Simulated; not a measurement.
Runs of the program on CuAu. The structure is tetragonal, space group P4/mmm (No. 123). The conventional cell has a = 2.811 Å, b = 2.811 Å, c = 3.685 Å, α = 90.00°, β = 90.00°, γ = 90.00°. Au (site symmetry 4/mmm) has 8 Cu at 2.71 Å and 4 Au at 2.81 Å as nearest neighbours. Around Cu (site symmetry 4/mmm) lie 8 Au at 2.71 Å and 4 Cu at 2.81 Å.

```csv
task,level,potentials or basis,cutoff (eV),basis error allowed,pressure (GPa),V0 of scaled cells (Å³/atom),B0 (GPa)
equation of state,LDA,"all-electron LAPW, scalar-relativistic",-,0.001 eV/atom,-,13.78,(b)
band structure,PBEsol,all-electron PAW datasets made for the crystal,280,-,-4.0,-,-
equation of state,r2SCAN,"all-electron LAPW, scalar-relativistic",-,0.001 eV/atom,-,14.52,159
band structure,PBEsol,"all-electron LAPW, inner shells corrected to Dirac's equation",272,0.001 eV/atom,(a),-,-
band structure,PBEsol,"all-electron LAPW, non-relativistic",272,0.001 eV/atom,14.7,-,-
```

Alike in all rows: no spin polarisation; cell as given; k mesh 9 × 9 × 7; smearing fermi-dirac 0.05 eV.

Problem. Estimate the missing entries.

Solution. (a) -3.9; (b) 194.

Caveats: the cell was scaled at fixed shape and fractional positions, which overstates the stiffness of a crystal with free parameters, most of all of layers and chains (some runs); relativity is left out, which matters for the heavier elements (some runs).

Not every run made on this cell is shown here.

Wall-clock times with 2 atoms in the input: PBEsol band structure (3 runs), 21 to 33 s each on one thread of Arm Neoverse V1; LDA equation of state, 2.5 min on one thread of Arm Neoverse V2; r2SCAN equation of state, 3.6 min on one thread of Arm Neoverse V2. Each time covers all that its run computed. The hosts were shared, so the times are rough. The program was a development build.
